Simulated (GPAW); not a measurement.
Runs of GPAW 26.7.0 on MoS3. The cell holds a slab with vacuum, 8 atoms: a = 3.185 Å, b = 3.185 Å, c = 48.790 Å, α = 90.00°, β = 90.00°, γ = 120.00°. 

| task | level | potentials or basis | cell | series job | gap on the mesh (eV) | largest force (eV/Å) | work function (eV) |
| --- | --- | --- | --- | --- | --- | --- | --- |
| single point | BEEF-vdW | GPAW PAW data sets (gpaw-data 1.2.1), pw | the (0 0 1) slab of MoS2, cut from the database cell, not relaxed | - | none | 0.44 | (a) |
| single point | WC | PAW data sets generated in the run's folder for this functional, pw | the (0 0 1) slab of MoS2, cut from the database cell, not relaxed | - | none | 0.08 | 7.07 |
| single point | r2SCAN | GPAW PAW data sets (gpaw-data 1.2.1), pw | the (0 0 1) slab of MoS2, cut from the database cell, not relaxed | - | none | 0.04 | 7.35 |
| single point | PBE | GPAW PAW data sets (gpaw-data 1.2.1), pw | the (0 0 1) slab of MoS2, cut from the database cell, not relaxed | - | none | 0.24 | (b) |
| single point | RPBE | the program's PAW data sets (release 1.2.1) made for this functional, pw | the (0 0 1) slab of MoS2, cut from the database cell, not relaxed | - | none | 0.45 | 6.98 |
| single point | PBEsol | PAW data sets generated in the run's folder for this functional, pw | the (0 0 1) slab of MoS2, cut from the database cell, not relaxed | - | none | 0.13 | 7.07 |
| single point | revPBE | the program's PAW data sets (release 1.2.1) made for this functional, pw | the (0 0 1) slab of MoS2, cut from the database cell, not relaxed | - | none | 0.39 | 6.98 |

Alike in all rows: no spin polarisation; k mesh 10 × 10 × 1; cutoff (eV) 450; smearing fermi-dirac 0.05 eV.

Task: Fill in the values left out.

Result: (a) 7.32; (b) 7.05.

Caveats: the PAW data sets were made with another functional, which shifts forces and pressure a little (some runs).

A k mesh can miss the band edges, and the runs leave out spin-orbit coupling on Mo.

A gap of «none» marks a metal or a gap under the smearing width.

Wall time of the runs with 8 atoms in the input: RPBE single point, 4.3 min; PBE single point, 4.9 min; PBEsol single point, 5.5 min; revPBE single point, 5.8 min; BEEF-vdW single point, 5.8 min; WC single point, 6.1 min; r2SCAN single point, 16 min. They ran on one thread of Intel Xeon Platinum 8259CL (Skylake/Cascade Lake). Each time covers all that its run computed. The hosts were shared with other jobs.
